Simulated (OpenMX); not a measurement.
# GaN (P6_3mc) in OpenMX: reference runs

Aim: a first look at GaN with PBE, on the cell as given and on a disturbed one.

Program: OpenMX 3.8.5. These are calculated values, not measurements. Logs are shortened: lines on timing, memory, paths and dates and some standing lists are left out, and cuts for length are marked.

**The experiment to reproduce.**

From “Studying electronic properties in GaN without electrical contacts using γ-γ vs e−-γ Perturbed Angular Correlations”, 2019, pmc:6823545, for a bulk crystal of GaN: band gap 3.503 ± 0.005 eV (direct).

The results are compared with them further down.

### 1 The structure

It takes space group P6_3mc (No. 186, hexagonal). Conventional cell: a = 3.212 Å, b = 3.212 Å, c = 10.357 Å, α = 90.00°, β = 90.00°, γ = 120.00°. Around Ga (site symmetry 3m) lie 4 N at 1.95 to 2.00 Å. Ga (site symmetry 3m) has 3 N at 1.94 Å as nearest neighbours. N (site symmetry 3m) has 4 Ga at 1.94 to 2.00 Å as nearest neighbours. N (site symmetry 3m) is surrounded by 3 Ga at 1.95 Å.

The cell is a database's computed one.

### 2 Single point, PBE

Input file GaN.dat:

```
System.CurrrentDirectory             ./
System.Name                          GaN
DATA.PATH                            ./DFT_DATA13
level.of.stdout                      1
level.of.fileout                     0
Species.Number                       2
<Definition.of.Atomic.Species
  Ga  Ga7.0-s3p2d2           Ga_PBE13
  N   N6.0-s2p2d1            N_PBE13
Definition.of.Atomic.Species>

Atoms.Number                         8
Atoms.SpeciesAndCoordinates.Unit     FRAC
<Atoms.SpeciesAndCoordinates
    1  Ga    0.0000000000    0.0000000000    0.7858680000   6.500  6.500
    2  Ga    0.6666666667    0.3333333333    0.0373490000   6.500  6.500
    3  Ga    0.3333333333    0.6666666667    0.5373490000   6.500  6.500
    4  Ga    0.0000000000    0.0000000000    0.2858680000   6.500  6.500
    5  N     0.0000000000    0.0000000000    0.0930380000   2.500  2.500
    6  N     0.6666666667    0.3333333333    0.3437450000   2.500  2.500
    7  N     0.0000000000    0.0000000000    0.5930380000   2.500  2.500
    8  N     0.3333333333    0.6666666667    0.8437450000   2.500  2.500
Atoms.SpeciesAndCoordinates>

Atoms.UnitVectors.Unit               Ang
<Atoms.UnitVectors
     3.2115377864    0.0000000000    0.0000000000
    -1.6057688932    2.7812733083    0.0000000000
     0.0000000000    0.0000000000   10.3568400000
Atoms.UnitVectors>

scf.XcType                           GGA-PBE
scf.SpinPolarization                 off
scf.ElectronicTemperature            580.226
scf.energycutoff                     500.0
scf.maxIter                          100
scf.EigenvalueSolver                 band
scf.Kgrid                            11 11 3
scf.Mixing.Type                      rmm-diisk
scf.Init.Mixing.Weight               0.05
scf.Min.Mixing.Weight                0.001
scf.Max.Mixing.Weight                0.3
scf.Mixing.History                   25
scf.Mixing.StartPulay                8
scf.criterion                        1.0e-8
scf.stress.tensor                    on
MD.Type                              nomd
```

Potentials or basis: OpenMX 2013 PBE set, Ga7.0-s3p2d2, N6.0-s2p2d1, grid cutoff 500 Ry.

Launch:

```console
$ openmx GaN.dat -nt 1 > GaN.std
```

GaN.out:

```text
Required cutoff energy (Ryd) for 3D-grids = 500.0000
      Used cutoff energy (Ryd) for 3D-grids = 463.0413, 463.0413, 505.0142
  Num. of grids of a-, b-, and c-axes = 36, 36, 140

  Num.Grid1.    36
  Num.Grid2.    36
  Num.Grid3.   140

  Cell_Volume =    624.281519040955 (Bohr^3)
  GridVol     =      0.003440705021 (Bohr^3)
  Cell vectors (bohr) of the grid cell (gtv)
    gtv_a =  0.168581289396,  0.000000000000,  0.000000000000
    gtv_b = -0.084290644698,  0.145995679223,  0.000000000000
    gtv_c =  0.000000000000,  0.000000000000,  0.139797069340
    |gtv_a| =  0.168581289396
    |gtv_b| =  0.168581289399
    |gtv_c| =  0.139797069340

***********************************************************

***********************************************************
                  SCF history at MD= 1
***********************************************************

   SCF=   1  NormRD=  1.000000000000  Uele= -43.936355468818
   SCF=   2  NormRD=  5.283981331888  Uele= -43.872712180523
   SCF=   3  NormRD=  5.263025679670  Uele= -43.871082759886
   SCF=   4  NormRD=  2.698624437731  Uele= -43.696235677141
   SCF=   5  NormRD=  1.230003237147  Uele= -43.672251321910
   SCF=   6  NormRD=  0.817313539742  Uele= -43.726408188469
   SCF=   7  NormRD=  0.597760101709  Uele= -43.777509902588
   SCF=   8  NormRD=  0.437712211067  Uele= -43.813460917131
   SCF=   9  NormRD=  0.056210326907  Uele= -43.880650257861
   SCF=  10  NormRD=  0.009758125940  Uele= -43.866024000158
   SCF=  11  NormRD=  0.008760927935  Uele= -43.860615253967
   SCF=  12  NormRD=  0.002086756220  Uele= -43.860350351831
   SCF=  13  NormRD=  0.000273573776  Uele= -43.860293507312
   SCF=  14  NormRD=  0.000046326004  Uele= -43.860299694451
   SCF=  15  NormRD=  0.000009780519  Uele= -43.860290790226
   SCF=  16  NormRD=  0.000000720948  Uele= -43.860292620238
   SCF=  17  NormRD=  0.000000168765  Uele= -43.860293064877
   SCF=  18  NormRD=  0.000000013684  Uele= -43.860293072926

***********************************************************
        Total energy (Hartree) at MD = 1
***********************************************************

  Uele.        -43.860293072926

  Ukin.        377.028472655706
  UH0.       -4912.930404088490
  UH1.           0.144401820416
  Una.        -101.651457815199
  Unl.        -248.126134482256
  Uxc0.        -37.323909750087
  Uxc1.        -37.323909750087
  Ucore.      4612.255239230105
  Uhub.          0.000000000000
  Ucs.           0.000000000000
  Uzs.           0.000000000000
  Uzo.           0.000000000000
  Uef.           0.000000000000
  UvdW           0.000000000000
  Utot.       -347.927702179893

  Note:
[... 19 lines left out ...]
  (see also PRB 72, 045121(2005) for the energy contributions)

  Chemical potential (Hartree)      -0.195727513637

***********************************************************
           Eigenvalues (Hartree) of SCF KS-eq.
***********************************************************

   Chemical Potential (Hatree) =  -0.19572751363739
   Number of States            =  72.00000000000004
   Eigenvalues
              Up-spin           Down-spin

   kloop=0
   k1=  -0.45454 k2=  -0.45455 k3=  -0.33333

    1   -0.80316971619578  -0.80316971619578
    2   -0.80254889686125  -0.80254889686125
    3   -0.77261859071933  -0.77261859071933
    4   -0.77240222738090  -0.77240222738090
    5   -0.75510156171603  -0.75510156171603
    6   -0.75508994650694  -0.75508994650694
[... 34 lines left out ...]
   41    0.00396939713977   0.00396939713977
   42    0.02373146550455   0.02373146550455
   [... 86 higher levels ...]

   kloop=1
   k1=  -0.45454 k2=  -0.45455 k3=   0.00000

    1   -0.80348064250766  -0.80348064250766
    2   -0.80223424748171  -0.80223424748171
    3   -0.77272186741081  -0.77272186741081
    4   -0.77228991389237  -0.77228991389237
    5   -0.75512353597086  -0.75512353597086
    6   -0.75510691766778  -0.75510691766778
[... 34 lines left out ...]
   41    0.00009540135633   0.00009540135633
   42    0.03756871260756   0.03756871260756
   [... 86 higher levels ...]

   [... 179 further k-points ...]

   kloop=181
   k1=   0.00000 k2=  -0.00000 k3=   0.00000

    1   -0.82367770051061  -0.82367770051061
    2   -0.81386250514853  -0.81386250514853
    3   -0.78413825813179  -0.78413825813179
    4   -0.78173063416397  -0.78173063416397
    5   -0.75887945335104  -0.75887945335104
    6   -0.75875049805656  -0.75875049805656
[... 34 lines left out ...]
   41    0.04461194033905   0.04461194033905
   42    0.07511075253145   0.07511075253145
   [... 86 higher levels ...]

***********************************************************
                   Mulliken populations
***********************************************************

  Total spin moment (muB)   0.000000000

                    Up spin      Down spin     Sum           Diff
      1   Ga      6.175405723  6.175405723  12.350811447   0.000000000
      2   Ga      6.039120126  6.039120126  12.078240252   0.000000000
      3   Ga      6.039120126  6.039120126  12.078240252   0.000000000
      4   Ga      6.175405723  6.175405723  12.350811446   0.000000000
      5    N      2.922950750  2.922950750   5.845901499   0.000000000
      6    N      2.862523400  2.862523400   5.725046799   0.000000000
      7    N      2.922950751  2.922950751   5.845901502   0.000000000
      8    N      2.862523401  2.862523401   5.725046801   0.000000000

 Sum of MulP: up   =    36.00000 down          =    36.00000
              total=    72.00000 ideal(neutral)=    72.00000

  Decomposed Mulliken populations

    1   Ga          Up spin      Down spin     Sum           Diff
            multiple
  s           0    0.518031625  0.518031625   1.036063250   0.000000000
   sum over m      0.518031625  0.518031625   1.036063250   0.000000000
  s           1    0.011589124  0.011589124   0.023178248   0.000000000
   sum over m      0.011589124  0.011589124   0.023178248   0.000000000
  s           2   -0.006400304 -0.006400304  -0.012800607   0.000000000
   sum over m     -0.006400304 -0.006400304  -0.012800607   0.000000000
   sum over m+mul  0.523220445  0.523220445   1.046440890   0.000000000
  px          0    0.201995670  0.201995670   0.403991339   0.000000000
  py          0    0.202032589  0.202032589   0.404065177   0.000000000
  pz          0    0.198985986  0.198985986   0.397971971   0.000000000
   sum over m      0.603014244  0.603014244   1.206028488   0.000000000
  px          1    0.010388848  0.010388848   0.020777697   0.000000000
  py          1    0.010377776  0.010377776   0.020755553   0.000000000
  pz          1    0.007057415  0.007057415   0.014114830   0.000000000
   sum over m      0.027824040  0.027824040   0.055648079   0.000000000
   sum over m+mul  0.630838283  0.630838283   1.261676567   0.000000000
  d3z^2-r^2   0    0.996145551  0.996145551   1.992291103   0.000000000
  dx^2-y^2    0    0.996528280  0.996528280   1.993056561   0.000000000
  dxy         0    0.996599592  0.996599592   1.993199183   0.000000000
  dxz         0    0.998075497  0.998075497   1.996150994   0.000000000
  dyz         0    0.998065795  0.998065795   1.996131591   0.000000000
   sum over m      4.985414716  4.985414716   9.970829432   0.000000000
  d3z^2-r^2   1   -0.009691885 -0.009691885  -0.019383770   0.000000000
  dx^2-y^2    1    0.001943907  0.001943907   0.003887814   0.000000000
  dxy         1    0.001903697  0.001903697   0.003807394   0.000000000
  dxz         1    0.020872078  0.020872078   0.041744157   0.000000000
  dyz         1    0.020904482  0.020904482   0.041808963   0.000000000
   sum over m      0.035932279  0.035932279   0.071864558   0.000000000
   sum over m+mul  5.021346995  5.021346995  10.042693990   0.000000000

    2   Ga          Up spin      Down spin     Sum           Diff
            multiple
  s           0    0.517081845  0.517081845   1.034163691   0.000000000
   sum over m      0.517081845  0.517081845   1.034163691   0.000000000
  s           1    0.010187352  0.010187352   0.020374703   0.000000000
   sum over m      0.010187352  0.010187352   0.020374703   0.000000000
  s           2   -0.006961488 -0.006961488  -0.013922976   0.000000000
   sum over m     -0.006961488 -0.006961488  -0.013922976   0.000000000
   sum over m+mul  0.520307709  0.520307709   1.040615418   0.000000000
  px          0    0.197624003  0.197624003   0.395248007   0.000000000
  py          0    0.197661204  0.197661204   0.395322408   0.000000000
  pz          0    0.136560104  0.136560104   0.273120207   0.000000000
   sum over m      0.531845311  0.531845311   1.063690622   0.000000000
  px          1    0.011123896  0.011123896   0.022247793   0.000000000
  py          1    0.011116280  0.011116280   0.022232560   0.000000000
  pz          1   -0.002979072 -0.002979072  -0.005958144   0.000000000
   sum over m      0.019261104  0.019261104   0.038522209   0.000000000
   sum over m+mul  0.551106415  0.551106415   1.102212830   0.000000000
  d3z^2-r^2   0    0.997017734  0.997017734   1.994035468   0.000000000
  dx^2-y^2    0    0.996169075  0.996169075   1.992338150   0.000000000
  dxy         0    0.996241214  0.996241214   1.992482428   0.000000000
  dxz         0    0.997850063  0.997850063   1.995700126   0.000000000
  dyz         0    0.997839313  0.997839313   1.995678626   0.000000000
   sum over m      4.985117399  4.985117399   9.970234797   0.000000000
[... 127 lines left out ...]
  px          0    0.694045837  0.694045837   1.388091675   0.000000000
  py          0    0.693896578  0.693896578   1.387793156   0.000000000
  pz          0    0.703380865  0.703380865   1.406761729   0.000000000
   sum over m      2.091323280  2.091323280   4.182646560   0.000000000
  px          1   -0.004503673 -0.004503673  -0.009007347   0.000000000
  py          1   -0.004514517 -0.004514517  -0.009029034   0.000000000
  pz          1   -0.006036757 -0.006036757  -0.012073514   0.000000000
   sum over m     -0.015054948 -0.015054948  -0.030109895   0.000000000
   sum over m+mul  2.076268332  2.076268332   4.152536665   0.000000000
  d3z^2-r^2   0    0.003018245  0.003018245   0.006036491   0.000000000
  dx^2-y^2    0    0.003087982  0.003087982   0.006175964   0.000000000
  dxy         0    0.003087373  0.003087373   0.006174745   0.000000000
  dxz         0    0.002624688  0.002624688   0.005249376   0.000000000
  dyz         0    0.002619168  0.002619168   0.005238337   0.000000000
   sum over m      0.014437456  0.014437456   0.028874913   0.000000000
   sum over m+mul  0.014437456  0.014437456   0.028874913   0.000000000

    8    N          Up spin      Down spin     Sum           Diff
            multiple
  s           0    0.835582452  0.835582452   1.671164903   0.000000000
   sum over m      0.835582452  0.835582452   1.671164903   0.000000000
  s           1   -0.001253193 -0.001253193  -0.002506387   0.000000000
   sum over m     -0.001253193 -0.001253193  -0.002506387   0.000000000
   sum over m+mul  0.834329258  0.834329258   1.668658517   0.000000000
  px          0    0.663239514  0.663239514   1.326479028   0.000000000
  py          0    0.663099949  0.663099949   1.326199898   0.000000000
  pz          0    0.707643463  0.707643463   1.415286925   0.000000000
   sum over m      2.033982926  2.033982926   4.067965852   0.000000000
  px          1   -0.007329049 -0.007329049  -0.014658098   0.000000000
  py          1   -0.007337188 -0.007337188  -0.014674376   0.000000000
  pz          1   -0.002458238 -0.002458238  -0.004916476   0.000000000
   sum over m     -0.017124475 -0.017124475  -0.034248950   0.000000000
   sum over m+mul  2.016858451  2.016858451   4.033716902   0.000000000
  d3z^2-r^2   0    0.001244736  0.001244736   0.002489472   0.000000000
  dx^2-y^2    0    0.002747191  0.002747191   0.005494383   0.000000000
  dxy         0    0.002746314  0.002746314   0.005492628   0.000000000
  dxz         0    0.002301453  0.002301453   0.004602907   0.000000000
  dyz         0    0.002295997  0.002295997   0.004591993   0.000000000
   sum over m      0.011335691  0.011335691   0.022671383   0.000000000
   sum over m+mul  0.011335691  0.011335691   0.022671383   0.000000000

***********************************************************
       xyz-coordinates (Ang) and forces (Hartree/Bohr)
***********************************************************

<coordinates.forces
  8
    1    Ga     0.00000   0.00000   8.13911  -0.000243473856  0.000020960034 -0.001293617802
    2    Ga     1.60577   0.92709   0.38682  -0.000269676899  0.000634762546 -0.008698738105
    3    Ga    -0.00000   1.85418   5.56524   0.000269677489 -0.000634762685 -0.008698738756
    4    Ga     0.00000   0.00000   2.96069   0.000243475153 -0.000020960421 -0.001293618199
    5     N     0.00000   0.00000   0.96358   0.000301717660 -0.000172515366 -0.002168050387
    6     N     1.60577   0.92709   3.56011  -0.000247926916  0.000055412991  0.012564719732
    7     N     0.00000   0.00000   6.14200  -0.000301718930  0.000172515747 -0.002168050165
    8     N    -0.00000   1.85418   8.73853   0.000247926296 -0.000055412847  0.012564719358
coordinates.forces>

***********************************************************
       Fractional coordinates of the final structure
***********************************************************

     1     Ga     0.00000000000000   0.00000000000000   0.78586800000000
     2     Ga     0.66666666670000   0.33333333330000   0.03734900000000
     3     Ga     0.33333333330000   0.66666666670000   0.53734900000000
     4     Ga     0.00000000000000   0.00000000000000   0.28586800000000
     5      N     0.00000000000000   0.00000000000000   0.09303800000000
     6      N     0.66666666670000   0.33333333330000   0.34374500000000
     7      N     0.00000000000000   0.00000000000000   0.59303800000000
     8      N     0.33333333330000   0.66666666670000   0.84374500000000
```

It took 6.8 min on 1 thread of Arm Neoverse V2, shared host; peak memory 1.8 GiB.

What came out:

- Free energy: -9467.5951 eV
- Pressure: 1.8 GPa
- Largest force: 0.646 eV/Å
- Band gap on the k mesh: 1.03 eV, direct
- Mulliken charges: Ga +0.65, +0.92; N -0.85, -0.73 e

Forces on the atoms (eV/Å):
```
Ga  -0.013  0.001 -0.067
Ga  -0.014  0.033 -0.447
Ga   0.014 -0.033 -0.447
Ga   0.013 -0.001 -0.067
N    0.016 -0.009 -0.111
N   -0.013  0.003  0.646
N   -0.016  0.009 -0.111
N    0.013 -0.003  0.646
```

Caveat: Mulliken charges move with the basis; the basis of atomic orbitals isn't converged, which shifts pressures, moduli and gaps.

### 3 Single point, PBE (atoms moved at random, drawn with an rms of 0.05 Å)

GaN.dat, as its differences from that of step 2:

```diff
@@ -14,10 +14,10 @@
 <Atoms.SpeciesAndCoordinates
-    1  Ga    0.0000000000    0.0000000000    0.7858680000   6.500  6.500
-    2  Ga    0.6666666667    0.3333333333    0.0373490000   6.500  6.500
-    3  Ga    0.3333333333    0.6666666667    0.5373490000   6.500  6.500
-    4  Ga    0.0000000000    0.0000000000    0.2858680000   6.500  6.500
-    5  N     0.0000000000    0.0000000000    0.0930380000   2.500  2.500
-    6  N     0.6666666667    0.3333333333    0.3437450000   2.500  2.500
-    7  N     0.0000000000    0.0000000000    0.5930380000   2.500  2.500
-    8  N     0.3333333333    0.6666666667    0.8437450000   2.500  2.500
+    1  Ga   -0.0094530000   -0.0148580000    0.7839010000   6.500  6.500
+    2  Ga    0.6788250000    0.3442820000    0.0356210000   6.500  6.500
+    3  Ga    0.3350580000    0.6747020000    0.5351120000   6.500  6.500
+    4  Ga   -0.0030020000    0.0094200000    0.2894580000   6.500  6.500
+    5  N     0.0043100000    0.0095360000    0.0942020000   2.500  2.500
+    6  N     0.6604990000    0.3283390000    0.3435770000   2.500  2.500
+    7  N    -0.0007360000    0.0019370000    0.5942870000   2.500  2.500
+    8  N     0.3144890000    0.6768220000    0.8449700000   2.500  2.500
 Atoms.SpeciesAndCoordinates>
```

Potentials or basis: OpenMX 2013 PBE set, Ga7.0-s3p2d2, N6.0-s2p2d1, grid cutoff 500 Ry.

Launch:

```console
$ openmx GaN.dat -nt 1 > GaN.std
```

It took 7.8 min on 1 thread of Arm Neoverse V2, shared host; peak memory 1.9 GiB.

The run converged. Its results:

```yaml
Free_energy: -9467.5046 eV
Pressure: 1.7 GPa
Largest_force: 1.468 eV/Å
Band_gap_on_the_k_mesh: 1.01 eV, direct
Mulliken_charges: Ga +0.65, +0.91, +0.92; N -0.82, -0.74, -0.84, -0.72 e
```

Forces in eV/Å, atoms in the order of the input:
```
Ga  -1.076  0.913  0.258
Ga  -0.207 -0.034 -0.197
Ga   0.020 -0.177 -0.106
Ga   0.233 -0.534 -0.996
N    0.270  0.007  0.012
N   -0.219  0.481  1.056
N   -0.090  0.187 -0.620
N    1.019 -0.875  0.593
```

Levels at points of the mesh, in eV from the valence-band top:
```tsv
k point	band 33	band 34	band 35	band 36	band 37	band 38	band 39	band 40
(0.00, 0.00, 0.00)	-0.73	-0.70	-0.34	0.00	1.01	3.54	3.84	4.14
```

Caveat: Mulliken charges move with the basis; the basis of atomic orbitals isn't converged, which shifts pressures, moduli and gaps.

### 4 How close it comes

Step 2. Measured gap of GaN: 3.503 eV (direct; quoted in “Studying electronic properties in GaN without electrical contacts using γ-γ vs e−-γ Perturbed Angular Correlations”, 2019, pmc:6823545). This calculation gives 1.03 eV (-2.48 eV). So large a miss can be the level of theory's own, or it may mean another phase, state or a wrong row. Spin-orbit coupling on Ga is left out. The value is that of PBE in an atomic basis (OpenMX 2013 PBE set, Ga7.0-s3p2d2, N6.0-s2p2d1, grid cutoff 500 Ry), whose error adds to the functional's,, without temperature or zero-point motion. Semilocal functionals fall short of measured gaps as a rule. The cell is a database's relaxed one, not the measured one, which moves gaps too.
